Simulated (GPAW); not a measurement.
Here is a GPAW 26.7.0 calculation.

File run.py:

```python
import json
import numpy as np
from ase import Atoms
from ase.constraints import FixSymmetry
from ase.io import write
from ase.optimize import BFGS
from ase.spacegroup import crystal
from phonopy import Phonopy
from phonopy.structure.atoms import PhonopyAtoms
from gpaw import GPAW, PW

# Sn 1a
# S 2d
atoms = crystal(['Sn', 'S'],
                basis=[[0.0, 0.0, 0.0],
                       [0.6666666667, 0.3333333333, 0.75]],
                spacegroup=164, setting=1,  # P-3m1
                cellpar=[3.639, 3.639, 5.868, 90.0, 90.0, 120.0],
                primitive_cell=True)

calc = GPAW(mode=PW(510),
            xc='PBE',
            kpts={'size': (8, 8, 5), 'gamma': True},
            occupations={'name': 'fermi-dirac', 'width': 0.05},
            setups={'S': 'v3'},
            nbands=-11,
            convergence={'density': 1e-06, 'eigenstates': 1e-09},
            maxiter=150,
            txt='gpaw.txt')
atoms.calc = calc
atoms.set_constraint(FixSymmetry(atoms))
BFGS(atoms, trajectory='relax.traj', logfile='-').run(fmax=0.005, steps=40)
atoms.set_constraint()
energy = atoms.get_potential_energy()
forces = atoms.get_forces()
stress = atoms.get_stress()
calc.write('gs.gpw')
write('result.traj', atoms)
print('Cell:', atoms.cell.cellpar().round(4))
print(atoms.get_scaled_positions().round(5))

def force_constants(scale):
    unit = PhonopyAtoms(symbols=atoms.get_chemical_symbols(), cell=atoms.cell[:] * scale**(1 / 3),
                        scaled_positions=atoms.get_scaled_positions())
    ph = Phonopy(unit, supercell_matrix=np.diag([1, 1, 1]), primitive_matrix=np.eye(3), symprec=1e-4)
    ph.generate_displacements(distance=0.03)
    forces = []
    for i, sc in enumerate(ph.supercells_with_displacements):
        a = Atoms(sc.symbols, cell=sc.cell, scaled_positions=sc.scaled_positions, pbc=True)
        c = GPAW(mode=PW(510),
                 xc='PBE',
                 kpts={'size': (8, 8, 5), 'gamma': True},
                 occupations={'name': 'fermi-dirac', 'width': 0.05},
                 setups={'S': 'v3'},
                 nbands=-11,
                 convergence={'density': 1e-06, 'eigenstates': 1e-09},
                 maxiter=150,
                 txt=f'disp-{scale:.3f}-{i:02d}.txt')
        a.calc = c
        f = a.get_forces()
        forces.append(f - f.mean(axis=0))
        print(f'displacement {i}: drift', f.mean(axis=0).round(5), flush=True)
    ph.forces = forces
    ph.produce_force_constants()
    ph.symmetrize_force_constants()
    return ph

qpoints = [[0.0, 0.0, 0.0]]
results = {}
for scale in [1.0]:
    ph = force_constants(scale)
    ph.run_qpoints(qpoints)
    nu = ph.qpoints.frequencies * 33.35641  # THz to cm^-1
    results[f'{scale:.3f}'] = nu.tolist()
    for qp, f in zip(qpoints, nu):
        print(scale, np.round(qp, 4), f.round(2))
json.dump(results, open('phonons.json', 'w'))
```

Potentials or basis: GPAW PAW data sets (gpaw-data 1.2.1), newer versions, pw.

Run with:

```bash
$ OMP_NUM_THREADS=1 python run.py
```

**Question.** Predict the highest phonon frequency at Γ, LO-TO splitting left out.

**Answer.** 341 cm⁻¹.

**Question.** Predict the band gap on the k mesh.

**Answer.** 1.44 eV, indirect (least direct gap 1.93 eV).

Final structure:
```
CELL_PARAMETERS angstrom
3.63900 0.00000 0.00000
-1.81950 3.15147 0.00000
0.00000 0.00000 5.86800
ATOMIC_POSITIONS crystal
Sn 0.00000 0.00000 0.00000
S 0.66667 0.33333 0.74689
S 0.33333 0.66667 0.25311
```

Caveat: the LO-TO splitting is left out; spin-orbit coupling is left out, which moves the levels of the heavy elements; an odd mesh through Γ misses points on the zone boundary, where band edges often lie.

The PBE phonon run behind this needed 6.8 min of wall time on one thread of Arm Neoverse V1. The host was shared with other jobs.
